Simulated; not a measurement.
Input and command of a calculation (plane waves; scalar-relativistic PAW potentials unless the input names others):

```yaml
crystal:
  lattice:
    - [1.8149995203, -3.1436713848, 0.0]
    - [0.0, 0.0, -5.85]
    - [14.7871114387, 8.5373427698, 0.0]
  atoms:
    - { symbol: Zr, position: [0.0, 0.0, 0.7057787307] }
    - { symbol: Zr, position: [0.5, 0.0, 0.1534397647] }
    - { symbol: Zr, position: [0.0, 0.0, 0.3375527534] }
    - { symbol: Zr, position: [0.5, 0.0, 0.521665742] }
    - { symbol: S, position: [0.5, 0.7508, 0.0306977723] }
    - { symbol: S, position: [0.0, 0.7508, 0.2148107609] }
    - { symbol: S, position: [0.5, 0.7508, 0.3989237496] }
    - { symbol: S, position: [0.0, 0.7508, 0.5830367382] }
    - { symbol: S, position: [0.0, 0.2492, 0.0920687685] }
    - { symbol: S, position: [0.5, 0.2492, 0.2761817572] }
    - { symbol: S, position: [0.0, 0.2492, 0.4602947458] }
    - { symbol: S, position: [0.5, 0.2492, 0.6444077345] }
basis:
  ecutwfc: 420
  ecutrho_ratio: 2
kpoints:
  mp_grid: { grid: [7, 5, 2] }
hamiltonian:
  xc: pbe
  dispersion: d3bj
scf:
  occupations: { method: gaussian, width: 0.05 }
  max_iter: 60
output:
  forces: true
  eigenvalues: true
  stress: true
```

```bash
dft run input.yaml --threads 2 --pin off --max-ram 5120MiB --backend cpu --events-out ev --progress --plain --runs-dir out
```

Abridged log:
```
Warning: basis.ecutrho_ratio = 2 (ecutrho = 840 eV) is below the records' recommended 1680 eV
settings of this run that can trade accuracy for cost: basis.ecutrho_ratio < 4. Do not mix this run's numbers with those of runs without the same settings; the input reference describes each key
Pseudopotentials: kind: paw
Pseudopotential: Zr, paw, valence charge 12, recommended cutoff 420 eV (normal)
Pseudopotential: S, paw, valence charge 6, recommended cutoff 420 eV (normal)
Functional definition: PBE
Crystal: 12 atoms, lattice volume = 362.589 Å³
Basis set: ecut = 420 eV, 7095 PW (Γ), exchange–correlation on 48×72×200 points (8 copies of the dense FFT grid, shifted against one another)
Bands: 60, of which v1, the nominal top of the filled ones, is band 48 counted from 1 (47 counted from 0)
Symmetry: 2 space group operations
Space group: Pm (ITA 6), of the structure as read, at distance tolerance 7.1e-5 Å
k-points: 24 of 70 (time reversal used)
Initial density: superposition of atomic densities (neutral atoms: chi_scale 0, normalization atom), corrected by the library's trained network
Initial wavefunctions: pseudopotential atomic-orbital guess
Functional: x = pbe(κ = 0.804, μ = 0.21951497), c = pbe(β = 0.06672455)
SCF iter   1: F=—  HF=-23970.245059 eV  |F-HF|=—  |Δ(HF+E_count)|=         —  Δρ=2.79e-2  dr2=4.56e1  ethr=1.77e-3  ⟨swp⟩=6.3  Hψ=5701  notcnv=0
SCF iter   2: F=—  HF=-23979.179993 eV  |F-HF|=—  |Δ(HF+E_count)|=    8.93e0  Δρ=1.04e-1  dr2=6.39e2  ethr=1.77e-3  ⟨swp⟩=3.6  Hψ=3144  notcnv=0  defer=130  recentre
SCF iter   3: F=—  HF=-23969.092729 eV  |F-HF|=—  |Δ(HF+E_count)|=    1.01e1  Δρ=2.53e-2  dr2=4.08e1  ethr=1.77e-3  ⟨swp⟩=3.1  Hψ=3000  notcnv=0  defer=122
SCF iter   4: F=—  HF=-23967.358065 eV  |F-HF|=—  |Δ(HF+E_count)|=    1.73e0  Δρ=1.11e-2  dr2=9.46e0  ethr=1.77e-3  ⟨swp⟩=2.5  Hψ=1777  notcnv=0  defer=53
automatic band count: iteration 4 solves 58 bands in place of 60: the levels show a gap, and the empty bands left out lie too high to hold charge; the band table lists the bands solved (type scf.n_extra_bands for more)
SCF iter   5: F=—  HF=-23967.357575 eV  |F-HF|=—  |Δ(HF+E_count)|=   4.90e-4  Δρ=1.74e-2  dr2=1.15e1  ethr=1.77e-3  ⟨swp⟩=4.9  Hψ=2764  notcnv=0  defer=72
automatic band count: iteration 5 solves 60 bands in place of 58: the levels no longer show a gap clear of their residuals, so the SCF keeps every band
SCF iter   6: F=—  HF=-23967.323899 eV  |F-HF|=—  |Δ(HF+E_count)|=   3.37e-2  Δρ=1.32e-2  dr2=1.02e1  ethr=1.77e-3  ⟨swp⟩=2.0  Hψ=1743  notcnv=0  defer=51
SCF iter   7: F=—  HF=-23967.325704 eV  |F-HF|=—  |Δ(HF+E_count)|=   1.81e-3  Δρ=1.35e-2  dr2=1.04e1  ethr=1.77e-3  ⟨swp⟩=1.0  Hψ=1360  notcnv=0  defer=51
SCF iter   8: F=—  HF=-23967.185758 eV  |F-HF|=—  |Δ(HF+E_count)|=   1.40e-1  Δρ=6.67e-3  dr2=2.17e0  ethr=1.77e-3  ⟨swp⟩=1.0  Hψ=1360  notcnv=0  defer=51
   ...
SCF iter  13: F=—  HF=-23967.158024 eV  |F-HF|=—  |Δ(HF+E_count)|=   1.48e-4  Δρ=3.58e-4  dr2=4.11e-3  ethr=2.97e-6  ⟨swp⟩=1.9  Hψ=1545  notcnv=0  defer=61
SCF iter  14: F=—  HF=-23967.157990 eV  |F-HF|=—  |Δ(HF+E_count)|=   3.46e-5  Δρ=1.80e-4  dr2=3.70e-4  ethr=2.97e-6  ⟨swp⟩=1.0  Hψ=1372  notcnv=0  defer=61
SCF iter  15: F=—  HF=-23967.157975 eV  |F-HF|=—  |Δ(HF+E_count)|=   1.48e-5  Δρ=8.56e-5  dr2=2.88e-4  ethr=3.86e-7  ⟨swp⟩=1.0  Hψ=1373  notcnv=0  defer=61
SCF iter  16: F=—  HF=-23967.157971 eV  |F-HF|=—  |Δ(HF+E_count)|=   3.85e-6  Δρ=4.50e-5  dr2=6.17e-5  ethr=3.00e-7  ⟨swp⟩=1.0  Hψ=1372  notcnv=0  defer=61
SCF iter  17: F=—  HF=-23967.158158 eV  |F-HF|=—  |Δ(HF+E_count)|=   1.87e-4  Δρ=1.85e-5  dr2=4.17e-6  ethr=6.43e-8  ⟨swp⟩=1.0  Hψ=1427  notcnv=0  defer=65
SCF iter  18: F=—  HF=-23967.158158 eV  |F-HF|=—  |Δ(HF+E_count)|=   2.77e-7  Δρ=7.36e-6  dr2=6.87e-7  ethr=4.34e-9  ⟨swp⟩=2.0  Hψ=1904  notcnv=0  defer=65
SCF iter  19: F=—  HF=-23967.158158 eV  |F-HF|=—  |Δ(HF+E_count)|=   2.29e-8  Δρ=3.69e-6  dr2=1.42e-7  ethr=7.15e-10  ⟨swp⟩=1.9  Hψ=1591  notcnv=0  defer=65
SCF iter  20: F=-23967.158158 eV  HF=-23967.158158 eV  |F-HF|=1.87e-8  |Δ(HF+E_count)|=   1.37e-9  Δρ=1.68e-6  dr2=2.86e-8  ethr=1.04e-10  ⟨swp⟩=14.8  Hψ=6333  notcnv=0
SCF 1 converged in 20 iterations: F = -23967.158158 eV  dr2 = 2.86e-8
SCF converged after 20 iterations
Free energy (F): -23967.158158 eV
Harris-Foulkes:  -23967.158158 eV  (|F-HF|=1.87e-8)
Internal energy: -23967.139207 eV  (E = F + TS)
E sigma→0 (E₀):  -23967.148682 eV
Entropy (-TS):   -0.018951 eV (-1.579 meV/atom)
Fermi energy:    4.677173 eV
  E_disp       = -3.526365  (pairwise vdW)
--- Forces (eV/Å), atoms counted from 1 ---
  atom   1  Zr    -1.68458432    -0.97259521     0.33071190
  atom   2  Zr    -1.26446948    -0.73004179    -0.19649316
  atom   3  Zr    -0.90658491    -0.52341704    -0.02703578
  atom   4  Zr    -1.15557960    -0.66717420    -0.34704314
  atom   5  S      0.41163943     0.23766014    -0.39844924
  atom   6  S      0.55097134     0.31810345     0.24036403
  atom   7  S      0.55101099     0.31812635     0.18108468
  atom   8  S      1.44606991     0.83488885     0.06125298
  atom   9  S      0.06550548     0.03781961     0.48788254
  atom  10  S      0.53597506     0.30944535    -0.20827084
  atom  11  S      0.50815429     0.29338302    -0.16358878
  atom  12  S      0.94186341     0.54378509     0.03959436
--- Stress (GPa, compression-positive) ---
       -2.231503      -0.008084       0.576790
       -0.008084      -2.222168       0.333010
        0.576790       0.333010      -1.006823
  P = ⅓ Tr σ = -1.8202 GPa (-18.202 kbar)
settings of this run that can trade accuracy for cost: basis.ecutrho_ratio < 4. Do not mix this run's numbers with those of runs without the same settings; the input reference describes each key
```

One setting here is unusual or wrong in general: a density cutoff too low for products of the waves, which reach up to 4 times the waves' cutoff (basis.ecutrho_ratio: not typed → 2). For this cell it did little harm to the result: the run converged in 20 SCF iterations (reference: 20) with an energy at zero smearing 0.05 meV/atom below the reference's, pressure -1.82 GPa, largest force 1.973 eV/Å, no gap on the mesh. A reference run from the same start on usual settings converged with pressure -1.82 GPa, largest force 1.973 eV/Å, no gap on the mesh.

Time: 22 s on 2 threads of Intel(R) Xeon(R) 6975P-C (Granite Rapids) (shared host), peak memory 0.78 GiB.